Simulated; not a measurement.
# Cu (Fm-3m): a series of runs

Aim: see how the results for Cu move with the level of theory and the settings. Levels: RPBE+D4, revPBE+D3(BJ), revPBE+D4, B3LYP. Tasks: relaxation of cell and atoms.

All numbers are computed with an electronic-structure code; they aren't measurements. Logs are shortened: lines on timing, memory, paths and dates and some standing lists are left out, and cuts for length are marked.

## Step 1: The structure

The structure is cubic, space group Fm-3m (No. 225). The conventional cell has a = 3.615 Å, b = 3.615 Å, c = 3.615 Å, α = 90.00°, β = 90.00°, γ = 90.00°. Cu (site symmetry m-3m) is surrounded by 12 Cu at 2.56 Å.

## Step 2: Relaxation of cell and atoms, RPBE+D4

Input file input.yaml:

```yaml
crystal:
  lattice:
    - [0.0, 1.8075, 1.8075]
    - [1.8075, 0.0, 1.8075]
    - [1.8075, 1.8075, 0.0]
  atoms:
    - { symbol: Cu, position: [0.0, 0.0, 0.0] }
hamiltonian:
  xc: rpbe
  pseudopotentials: { kind: paw }
  dispersion: d4
kpoints:
  mp_grid: { grid: [13, 13, 13] }
scf:
  occupations: { method: fermi_dirac, width: 0.05 }
output:
  forces: true
  stress: true
  write_density: true
  write_potential: true
  elf: true
  volumetric_format: npy
relax:
  f_tol: 0.01
  max_steps: 40
  cell: { stress_tol: 0.05 }
```

Potentials or basis: built-in PAW.

The run is started by

```console
$ dft run input.yaml --threads 2 --pin off --max-ram 5632MiB --backend cpu --events-out ev --progress --plain --runs-dir out
```

What it wrote:

```text
Warning: RAYON_NUM_THREADS=2 ignored (pool sized by the plan → 2); use --threads N
Engine: dft, x86_64-unknown-linux-gnu
Pseudopotentials: kind: paw
Pseudopotential: Cu, paw, valence charge 19, recommended cutoff 420 eV (normal), Cu.paw
Functional definition: RPBE
  parameter kappa = 0.804
  parameter beta = 0.06672455060314922
  exchange = rpbe_x(kappa = kappa, mu = beta*pi^2/3)
  correlation = pbe_c(beta = beta)
Crystal: 1 atoms, lattice volume = 11.810 Å³
Basis set: ecut = 420 eV, 259 PW (Γ), exchange–correlation on 36×36×36 points (8 copies of the dense FFT grid, shifted against one another)
Bands: 14, of which v1, the nominal top of the filled ones, is band 10 counted from 1 (9 counted from 0)
Symmetry: 48 space group operations
Space group: Fm-3m (ITA 225), of the structure as read, at distance tolerance 2.3e-5 Å
k-points: 84 of 2197
Non-local potential: Cu, projectors of the file, l = 0: 3, l = 1: 2, l = 2: 3, l = 3: 1
PAW form: soft (Blöchl's): semilocal exchange-correlation on the pseudo side does not see the compensation charge
PAW frozen core: Cu, regenerated for the run's functional, and the local potential with it (the file was generated under x = pbe(κ = 0.804, μ = 0.2195149727645171), c = pbe(β = 0.06672455060314922))
PAW one-centre angular grid: Cu, 590 points (default); XC on 64 Gauss nodes
Initial density: superposition of atomic densities (neutral atoms: chi_scale 0, normalization atom), corrected by the library's trained network
Initial wavefunctions: pseudopotential atomic-orbital guess
Functional: x = rpbe, c = pbe(β = 0.06672455060314922)
SCF iter   1: F=—  HF=-6631.479586 eV  |F-HF|=—  |Δ(HF+E_count)|=         —  Δρ=9.04e-3  dr2=4.75e-3  ethr=1.77e-3  ⟨swp⟩=5.7  Hψ=5942  notcnv=0
preconditioner: auto → none  [insulator: Δε(μ)=0.205 eV  Ē_g=17.072 eV  σ=0.050 eV  W_gap=0.56  n_scr=0 (ndim 8)  ℏωp=35.8 eV  f_vac=0.000  D(μ)=0.32/eV (n_scr^D=0)  ε∞_Penn≈5.4]
SCF iter   2: F=—  HF=-6631.478604 eV  |F-HF|=—  |Δ(HF+E_count)|=   9.82e-4  Δρ=6.30e-4  dr2=2.52e-5  ethr=2.50e-5  ⟨swp⟩=2.9  Hψ=2559  notcnv=0  defer=20
SCF iter   3: F=—  HF=-6631.478613 eV  |F-HF|=—  |Δ(HF+E_count)|=   8.46e-6  Δρ=5.14e-4  dr2=1.03e-5  ethr=1.33e-7  ⟨swp⟩=2.3  Hψ=1915  notcnv=0  defer=20
SCF iter   4: F=—  HF=-6631.478624 eV  |F-HF|=—  |Δ(HF+E_count)|=   1.18e-5  Δρ=4.18e-5  dr2=6.33e-8  ethr=5.41e-8  ⟨swp⟩=2.1  Hψ=1420  notcnv=0  defer=20
iter 5 did not close the SCF: its close was put off for the readings that it lacked (scf_convergence_deferred on its scf_iter line)
SCF iter   5: F=-6631.478625 eV  HF=-6631.478625 eV  |F-HF|=2.16e-10  |Δ(HF+E_count)|=   1.06e-7  Δρ=2.17e-6  dr2=1.81e-10  ethr=3.33e-10  ⟨swp⟩=2.1  Hψ=1875  notcnv=0  defer=20
SCF iter   6: F=-6631.478625 eV  HF=-6631.478625 eV  |F-HF|=3.64e-12  |Δ(HF+E_count)|=  2.50e-10  Δρ=1.35e-7  dr2=1.13e-12  ethr=1.00e-12  ⟨swp⟩=3.8  Hψ=5303  notcnv=0
SCF 1 converged in 6 iterations: F = -6631.478625 eV  dr2 = 1.13e-12
relax step   1: F+E_penalty+E_count = -6631.47862454 eV  Δ(F+E_penalty+E_count) = +0.000e0 eV  max|allowed force component| = 0.000e0 eV/Å  Δτ_max = 0.0000 Å  P = -7.712 GPa  Ω = 11.810 Å³  (6 SCF iters, accepted)
Crystal: 1 atoms, lattice volume = 11.500 Å³
Basis set: ecut = 420 eV, 229 PW (Γ), exchange–correlation on 36×36×36 points (8 copies of the dense FFT grid, shifted against one another)
Initial density: handed on by an earlier stage of this run
Initial wavefunctions: those handed on with the density
iter 1 solved again at ethr=3.57e-5 eV; its pass at ethr=3.10e-3 eV (dr2=6.79e-3 eV) is discarded
SCF iter   1: F=—  HF=-6631.491875 eV  |F-HF|=—  |Δ(HF+E_count)|=         —  Δρ=9.59e-3  dr2=6.75e-3  ethr=3.57e-5  ⟨swp⟩=1.0  Hψ=7849  notcnv=0
preconditioner: auto → none  [insulator: Δε(μ)=0.189 eV  Ē_g=17.292 eV  σ=0.050 eV  W_gap=0.55  n_scr=0 (ndim 8)  ℏωp=36.3 eV  f_vac=0.000  D(μ)=0.33/eV (n_scr^D=0)  ε∞_Penn≈5.4]
SCF iter   2: F=—  HF=-6631.490480 eV  |F-HF|=—  |Δ(HF+E_count)|=   1.40e-3  Δρ=7.63e-4  dr2=4.45e-5  ethr=3.55e-5  ⟨swp⟩=2.8  Hψ=1944  notcnv=0
SCF iter   3: F=—  HF=-6631.490432 eV  |F-HF|=—  |Δ(HF+E_count)|=   4.76e-5  Δρ=5.50e-4  dr2=2.88e-5  ethr=2.34e-7  ⟨swp⟩=2.1  Hψ=1779  notcnv=0
SCF iter   4: F=—  HF=-6631.490424 eV  |F-HF|=—  |Δ(HF+E_count)|=   8.02e-6  Δρ=5.51e-5  dr2=9.64e-8  ethr=1.52e-7  ⟨swp⟩=2.1  Hψ=1637  notcnv=0
iter 5 did not close the SCF: its close was put off for the readings that it lacked (scf_convergence_deferred on its scf_iter line)
SCF iter   5: F=-6631.490424 eV  HF=-6631.490424 eV  |F-HF|=4.32e-10  |Δ(HF+E_count)|=   3.24e-7  Δρ=2.89e-6  dr2=3.06e-10  ethr=5.07e-10  ⟨swp⟩=2.0  Hψ=1987  notcnv=0
SCF iter   6: F=-6631.490424 eV  HF=-6631.490424 eV  |F-HF|=9.09e-13  |Δ(HF+E_count)|=  1.11e-10  Δρ=1.54e-7  dr2=1.41e-12  ethr=1.61e-12  ⟨swp⟩=4.0  Hψ=5520  notcnv=0
SCF 2 converged in 6 iterations: F = -6631.490424 eV  dr2 = 1.41e-12
relax step   2: F+E_penalty+E_count = -6631.49042423 eV  Δ(F+E_penalty+E_count) = -1.180e-2 eV  max|allowed force component| = 0.000e0 eV/Å  Δτ_max = 0.0000 Å  P = -4.052 GPa  Ω = 11.500 Å³  energy of the carried Pulay correction = +3.206e-4 eV  (6 SCF iters, dr2 threshold 1.00e-7 eV, accepted)
Crystal: 1 atoms, lattice volume = 11.176 Å³
iter 1 solved again at ethr=3.93e-5 eV; its pass at ethr=3.10e-3 eV (dr2=7.47e-3 eV) is discarded
SCF iter   1: F=—  HF=-6631.496127 eV  |F-HF|=—  |Δ(HF+E_count)|=         —  Δρ=1.03e-2  dr2=7.48e-3  ethr=3.93e-5  ⟨swp⟩=1.0  Hψ=7864  notcnv=0
preconditioner: auto → none  [insulator: Δε(μ)=0.188 eV  Ē_g=17.638 eV  σ=0.050 eV  W_gap=0.56  n_scr=0 (ndim 8)  ℏωp=36.8 eV  f_vac=0.000  D(μ)=0.34/eV (n_scr^D=0)  ε∞_Penn≈5.4]
[... 33 lines left out ...]
basis re-selected at this cell: Δ(F+E_penalty+E_count) = +7.810e-4 eV, ΔP = +0.078 GPa vs the last step (what re-selecting the basis moved, of the pressure what is left beyond the Pulay correction that the steps carried, after the strain that the cell walked since its last selection, with what the two solves' SCF thresholds leave and, on support functions, any second-order correction that the steps lacked; it is no measure of the basis error at this ecutwfc). This SCF's stress stands 6.70e-2 GPa from its target on what of the cell is left free (relax.cell.stress_tol is 5.00e-2 GPa) and its largest allowed force component is 0.00e0 eV/Å (relax.f_tol is 1.00e-2 eV/Å): not within both, so this SCF does not close the relaxation
Crystal: 1 atoms, lattice volume = 11.215 Å³
iter 1 solved again at ethr=7.96e-9 eV; its pass at ethr=3.10e-3 eV (dr2=1.51e-6 eV) is discarded
SCF iter   1: F=—  HF=-6631.493728 eV  |F-HF|=—  |Δ(HF+E_count)|=         —  Δρ=1.42e-4  dr2=1.45e-6  ethr=7.96e-9  ⟨swp⟩=1.9  Hψ=7199  notcnv=0
preconditioner: auto → none  [insulator: Δε(μ)=0.197 eV  Ē_g=17.655 eV  σ=0.050 eV  W_gap=0.57  n_scr=0 (ndim 8)  ℏωp=36.8 eV  f_vac=0.000  D(μ)=0.33/eV (n_scr^D=0)  ε∞_Penn≈5.3]
SCF iter   2: F=—  HF=-6631.493726 eV  |F-HF|=—  |Δ(HF+E_count)|=   1.56e-6  Δρ=1.17e-5  dr2=8.73e-9  ethr=7.61e-9  ⟨swp⟩=2.1  Hψ=1596  notcnv=0
iter 3 did not close the SCF: its close was put off for the readings that it lacked (scf_convergence_deferred on its scf_iter line)
SCF iter   3: F=-6631.493726 eV  HF=-6631.493726 eV  |F-HF|=3.91e-9  |Δ(HF+E_count)|=   1.23e-8  Δρ=8.39e-6  dr2=6.51e-9  ethr=4.60e-11  ⟨swp⟩=2.0  Hψ=1924  notcnv=0
iter 4 did not close the SCF: its close was put off for the readings that it lacked (scf_convergence_deferred on its scf_iter line)
SCF iter   4: F=-6631.493726 eV  HF=-6631.493726 eV  |F-HF|=7.00e-11  |Δ(HF+E_count)|=   1.49e-9  Δρ=9.32e-7  dr2=2.40e-11  ethr=3.42e-11  ⟨swp⟩=2.2  Hψ=1638  notcnv=0
iter 5 did not close the SCF: its close was put off for the readings that it lacked (scf_convergence_deferred on its scf_iter line)
SCF iter   5: F=-6631.493726 eV  HF=-6631.493726 eV  |F-HF|=2.73e-12  |Δ(HF+E_count)|=  9.55e-11  Δρ=6.47e-8  dr2=2.37e-13  ethr=1.00e-12  ⟨swp⟩=2.0  Hψ=1747  notcnv=0
SCF iter   6: F=-6631.493726 eV  HF=-6631.493726 eV  |F-HF|=0.00e0  |Δ(HF+E_count)|=  9.09e-13  Δρ=4.57e-9  dr2=6.53e-16  ethr=1.00e-12  ⟨swp⟩=3.0  Hψ=4106  notcnv=0
SCF 6 converged in 6 iterations: F = -6631.493726 eV  dr2 = 6.53e-16
relax step   6: F+E_penalty+E_count = -6631.49372611 eV  Δ(F+E_penalty+E_count) = +4.225e-6 eV  max|allowed force component| = 0.000e0 eV/Å  Δτ_max = 0.0000 Å  P = +0.001 GPa  Ω = 11.215 Å³  energy of the carried Pulay correction = -5.158e-6 eV  (6 SCF iters, accepted)
iter 1 solved again at ethr=4.84e-11 eV; its pass at ethr=3.10e-3 eV (dr2=9.19e-9 eV) is discarded
SCF iter   1: F=—  HF=-6631.493727 eV  |F-HF|=—  |Δ(HF+E_count)|=         —  Δρ=2.06e-7  dr2=2.45e-12  ethr=4.84e-11  ⟨swp⟩=4.2  Hψ=10345  notcnv=0
preconditioner: auto → none  [insulator: Δε(μ)=0.197 eV  Ē_g=17.654 eV  σ=0.050 eV  W_gap=0.57  n_scr=0 (ndim 8)  ℏωp=36.8 eV  f_vac=0.000  D(μ)=0.33/eV (n_scr^D=0)  ε∞_Penn≈5.3]
iter 2 did not close the SCF: its close was put off for the readings that it lacked (scf_convergence_deferred on its scf_iter line)
SCF iter   2: F=-6631.493726 eV  HF=-6631.493726 eV  |F-HF|=1.82e-12  |Δ(HF+E_count)|=   1.26e-6  Δρ=1.98e-7  dr2=2.31e-12  ethr=1.00e-12  ⟨swp⟩=1.6  Hψ=1316  notcnv=0
iter 3 did not close the SCF: its close was put off for the readings that it lacked (scf_convergence_deferred on its scf_iter line)
SCF iter   3: F=-6631.493726 eV  HF=-6631.493726 eV  |F-HF|=9.09e-13  |Δ(HF+E_count)|=  9.09e-13  Δρ=8.83e-8  dr2=4.60e-13  ethr=1.00e-12  ⟨swp⟩=1.0  Hψ=1176  notcnv=0
iter 4 did not close the SCF: its close was put off for the readings that it lacked (scf_convergence_deferred on its scf_iter line)
SCF iter   4: F=-6631.493726 eV  HF=-6631.493726 eV  |F-HF|=2.73e-12  |Δ(HF+E_count)|=  1.82e-12  Δρ=5.17e-8  dr2=1.55e-13  ethr=1.00e-12  ⟨swp⟩=1.0  Hψ=1176  notcnv=0
iter 5 did not close the SCF: its close was put off for the readings that it lacked (scf_convergence_deferred on its scf_iter line)
SCF iter   5: F=-6631.493726 eV  HF=-6631.493726 eV  |F-HF|=1.82e-12  |Δ(HF+E_count)|=  1.82e-12  Δρ=2.39e-8  dr2=3.25e-14  ethr=1.00e-12  ⟨swp⟩=1.0  Hψ=1176  notcnv=0
SCF iter   6: F=-6631.493726 eV  HF=-6631.493726 eV  |F-HF|=9.09e-13  |Δ(HF+E_count)|=  9.09e-13  Δρ=8.18e-9  dr2=3.70e-15  ethr=1.00e-12  ⟨swp⟩=2.1  Hψ=3454  notcnv=0
SCF 7 converged in 6 iterations: F = -6631.493726 eV  dr2 = 3.70e-15
relax step   7: F+E_penalty+E_count = -6631.49372611 eV  Δ(F+E_penalty+E_count) = +0.000e0 eV  max|allowed force component| = 0.000e0 eV/Å  Δτ_max = 0.0000 Å  P = +0.001 GPa  Ω = 11.215 Å³  stress off target by 1.27e-3 GPa  SCF on the basis re-selected at this cell (its energy is not comparable with the rows above)  (6 SCF iters)
basis re-selected at this cell: Δ(F+E_penalty+E_count) = +0.000e0 eV, ΔP = +0.001 GPa vs the last step (what re-selecting the basis moved, of the pressure what is left beyond the Pulay correction that the steps carried, after the strain that the cell walked since its last selection, with what the two solves' SCF thresholds leave and, on support functions, any second-order correction that the steps lacked; it is no measure of the basis error at this ecutwfc). This SCF's stress stands 1.27e-3 GPa from its target on what of the cell is left free (relax.cell.stress_tol is 5.00e-2 GPa) and its largest allowed force component is 0.00e0 eV/Å (relax.f_tol is 1.00e-2 eV/Å): within both
SCF converged after 6 iterations
Free energy (F): -6631.493726 eV
Harris-Foulkes:  -6631.493726 eV  (|F-HF|=9.09e-13)
Internal energy: -6631.490980 eV  (E = F + TS)
E sigma→0 (E₀):  -6631.492353 eV
Entropy (-TS):   -0.002746 eV (-2.746 meV/atom)
Fermi energy:    18.252187 eV
--- Per-component energies (eV) ---
  E_band       = -338.292106
  E_kinetic    = 300.452896
  E_local      = -3954.797774  (includes V_loc(G=0)·N_el)
  E_nonlocal   = 388.734611
  E_hartree    = 1746.677732
  E_xc         = -90.103597
  E_vxc        = -116.164629  (∫ρ·V_xc dr)
  E_paw        = -1667.405223  (= ΣΔE_a)
  E_vpaw       = -449.872925  (= ΣTr[D̂ρ^β])
  E_aug_tail   = 0.000245  (compensation charges beyond the density's cutoff)
  E_ewald      = -3353.830712
  E_disp       = -1.176898  (pairwise vdW)
  E_core_change = -0.042261  (= ΣΔE_core)
  E_smearing   = -0.002746  (= −TS)
  E_closure    = -0.000000  (closes the sum)
  Σ components = -6631.493726   (vs F -6631.493726, Δ=0.00e0)
--- Forces (eV/Å), atoms counted from 1 ---
  atom   1  Cu     0.00000000    -0.00000000    -0.00000000
  max |Σ_I F_I| component: 2.63e-30 eV/Å
--- Stress (GPa, compression-positive) ---
        0.001273       0.000000       0.000000
        0.000000       0.001273      -0.000000
        0.000000      -0.000000       0.001273
  P = ⅓ Tr σ = 0.0013 GPa (0.013 kbar)
--- Band table (eV; the first three rows and the last of 84) ---
  k-point 0: bands = ["-94.7955", "-52.0158", "-52.0158", "-52.0158", "8.2561", "14.8958", "14.8958", "14.8958", "15.7944", "15.7944", "41.0406", "44.0425", "44.0425", "44.0425"]
  k-point 1: bands = ["-94.7944", "-52.0233", "-52.0169", "-52.0169", "8.4796", "14.8460", "14.9393", "14.9393", "15.7776", "15.7776", "39.7189", "42.1588", "43.4136", "43.4136"]
  k-point 2: bands = ["-94.7916", "-52.0442", "-52.0199", "-52.0199", "9.1342", "14.7234", "15.0330", "15.0330", "15.7615", "15.7615", "35.8817", "41.6218", "42.4848", "42.4848"]
  k-point 83: bands = ["-94.7725", "-52.1083", "-52.0976", "-52.0646", "13.6651", "14.1885", "14.4481", "15.7608", "16.5389", "23.1031", "25.1169", "27.1392", "27.8362", "45.9221"]
--- Relaxed structure (5 steps of the walk, 5 accepted, 2 SCFs on fresh bases) ---
  F+E_penalty+E_count = -6631.49372611 eV   max|allowed force component| = 0.000e0 eV/Å   (the final SCF, on the basis selected at the relaxed cell)
  cell:  # Å, volume = 11.2146 Å³
    - [-3.741913825431089e-34, 1.7765774627097686, 1.7765774627097686]
    - [1.7765774627097686, 2.11776398994562e-34, 1.7765774627097686]
    - [1.7765774627097686, 1.7765774627097686, 4.808757356045213e-34]
  atoms:
    - { symbol: Cu, position: [0.0, 0.0, 0.0] }
```

Run time: 14 s. Hardware: 2 threads of Intel Xeon Platinum 8259CL at 2.50GHz (Skylake/Cascade Lake), shared host; peak memory 0.35 GiB.

Results:

```
Free energy                            : -6631.4937 eV
Relaxed volume                         : 11.21 Å³/atom
Relaxed cell                           : a = 2.512 Å, b = 2.512 Å, c = 2.512 Å, α = 60.00°, β = 60.00°, γ = 60.00°
Space group after relaxing (to 0.05 Å) : Fm-3m (No. 225)
Energy gained by relaxing              : 15.1 meV/atom
Ionic steps                            : 7
Pressure after relaxing                : 0.0 GPa
Band gap on the k mesh                 : none (metal or under the smearing width)
```

Step by step:
| step | energy change (eV) | largest force (eV/Å) | volume (Å³) |
| --- | --- | --- | --- |
| 1 | 0.0000 | 0.0000 | 11.81 |
| 2 | -0.0118 | 0.0000 | 11.50 |
| 3 | -0.0159 | 0.0000 | 11.18 |
| 4 | -0.0159 | 0.0000 | 11.21 |
| 5 | -0.0151 | 0.0000 | 11.21 |
| 6 | -0.0151 | 0.0000 | 11.21 |
| 7 | -0.0151 | 0.0000 | 11.21 |

Final structure:
```
Cu
1.0
     0.00000    1.77658    1.77658
     1.77658    0.00000    1.77658
     1.77658    1.77658    0.00000
Cu
1
Cartesian
  0.0000 0.0000 0.0000
```

Caveat: the plane-wave basis is chosen anew once the cell has moved, so the energies of steps on either side of that aren't comparable; pairwise dispersion overbinds metals, which lowers pressure and volume; the PAW data sets come from PBE, with cores solved anew for the run's functional, which leaves a small shift of forces and pressure.

(Part 1 of 3 ends here.)
